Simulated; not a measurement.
**V: the effect of fixed moment**

The system is V.

```
CELL_PARAMETERS angstrom
2.60429 0.00000 0.00000
-1.30215 2.25538 0.00000
0.00000 0.00000 4.72334
ATOMIC_POSITIONS crystal
V 0.33333 0.66667 0.25000
V 0.66667 0.33333 0.75000
```

This isn't the form of V at room conditions, which is bcc.

Alike in all runs:

| Quantity | Value |
| --- | --- |
| Program | unnamed code |
| Task | single point |
| Functional | PBEsol |
| Potentials or basis | built-in PAW |
| Cutoff | 420 eV (not typed: the program's choice for these potentials) |
| k mesh | 10 × 10 × 5 |
| Occupations | fermi-dirac, width 0.05 eV |

```tsv
fixed moment	spin	starting moments	energy over the lowest run (meV/atom)	pressure (GPa)
0	collinear spin, program default start	-	0.0	-7.0
1	collinear spin, ferromagnetic start	[0.5, 0.5] μB	22.7	-6.0
2	collinear spin, ferromagnetic start	[1.0, 1.0] μB	98.4	-2.9
3	collinear spin, ferromagnetic start	[1.5, 1.5] μB	276.2	2.3
4	collinear spin, ferromagnetic start	[2.0, 2.0] μB	553.9	9.6
5	collinear spin, ferromagnetic start	[2.5, 2.5] μB	900.9	18.7
6	collinear spin, ferromagnetic start	[3.0, 3.0] μB	?	?
8	collinear spin, ferromagnetic start	[4.0, 4.0] μB	2763.8	57.9
```

Q: What does the run with fixed moment 6 give?

A: Energy over the lowest run 1366.8 meV/atom; pressure 30.1 GPa.

Worked out: A parabola through the other rows of the energy over the lowest run, of slope 550 meV/atom per unit of fixed moment there, gives 1441.3 meV/atom, against the run's 1366.8. A parabola through the other rows of the pressure, of slope 12.1 GPa per unit of fixed moment there, gives 29.7 GPa, against the run's 30.1.

Caveats: the total moment is fixed, so each spin has its own Fermi level; the PAW data sets come from PBE, with cores solved anew for the run's functional, which leaves a small shift of forces and pressure; the thresholds are loose for stress; the pressure on the cell as given is tens of GPa (some runs).

Timing: 8 timed runs behind this (PBEsol single point; inputs of 2 atoms) needed 1.3 to 2.7 s of wall time each (median 1.9 s), on 2 threads of Arm Neoverse V1. Launch command: `dft run input.yaml --threads 2 --pin off --max-ram 5632MiB --backend cpu --events-out ev --progress --plain --runs-dir out`. The hosts were shared, so the times are rough. The program was a development build.
